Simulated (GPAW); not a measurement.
Runs of GPAW 26.7.0 on Te2Mo. Symmetry: P6_3/mmc, No. 194, hexagonal system. The conventional cell has a = 3.518 Å, b = 3.518 Å, c = 13.974 Å, α = 90.00°, β = 90.00°, γ = 120.00°. Te (site symmetry 3m) has 3 Mo at 2.72 Å as nearest neighbours. Mo (site symmetry -6m2) is surrounded by 6 Te at 2.72 Å. 

| task | level | potentials or basis | spin | cell | k mesh | cutoff (eV) | maxiter | optimizer | fmax | max steps | target pressure | mesh quality | gap on the mesh (eV) | pressure (GPa) | largest force (eV/Å) |
| --- | --- | --- | --- | --- | --- | --- | --- | --- | --- | --- | --- | --- | --- | --- | --- |
| relaxation of cell and atoms | AM05 | PAW data sets generated in the run's folder for this functional, pw | off | relaxed to 5 GPa | 5 × 5 × 2 | 600 | 150 | BFGS | 0.05 eV/Å | 100 | 5 GPa | coarse | 0.37 | 4.9 | 0.01 |
| relaxation of cell and atoms | MS2 | GPAW PAW data sets (gpaw-data 1.2.1), pw | off | relaxed | 5 × 5 × 2 | 600 | 150 | BFGS | 0.02 eV/Å | 100 | - | coarse | (b) | 0.0 | 0.01 |
| single point | PBE | GPAW PAW data sets (gpaw-data 1.2.1), pw | off | as given | 7 × 7 × 2 | 450 | 80 | - | - | - | - | not flagged | 0.83 | 2.1 | 0.11 |
| band structure | vdW-DF-cx | GPAW PAW data sets (gpaw-data 1.2.1), pw | SOC, no magnetisation | as given | 5 × 5 × 2 | 600 | 150 | - | - | - | - | coarse | 0.66 | - | (a) |

Alike in all rows: smearing fermi-dirac 0.05 eV.

Question: Estimate the missing entries.

Answer: (a) 0.16; (b) 1.00.

Caveats: spin-orbit coupling is left out, which moves the levels of the heavy elements (some runs); an odd mesh through Γ misses points on the zone boundary, where band edges often lie (some runs); the real-space grid changes only in steps as the cell moves (some runs); this functional lacks dispersion, which binds the layers, so the pressure and a relaxed spacing across them are unreliable (some runs); the PAW data sets were made with another functional, which shifts forces and pressure a little (some runs); the cutoff is short for stress and forces, so pressures can be off by a GPa or more (some runs); spin-orbit coupling was added after a scalar SCF, so levels and gaps hold it while energy, forces, pressure and moments don't (some runs).

A k mesh can miss the band edges, and rows without SOC leave out spin-orbit coupling on Mo, Te.

Wall times with 6 atoms in the input: PBE single point, 59 s; vdW-DF-cx band structure, 5.7 min; AM05 cell relaxation, 8.9 min; MS2 cell relaxation, 36 min. They ran on one thread of Arm Neoverse V1. This isn't a like-for-like benchmark. The hosts were shared with other jobs.
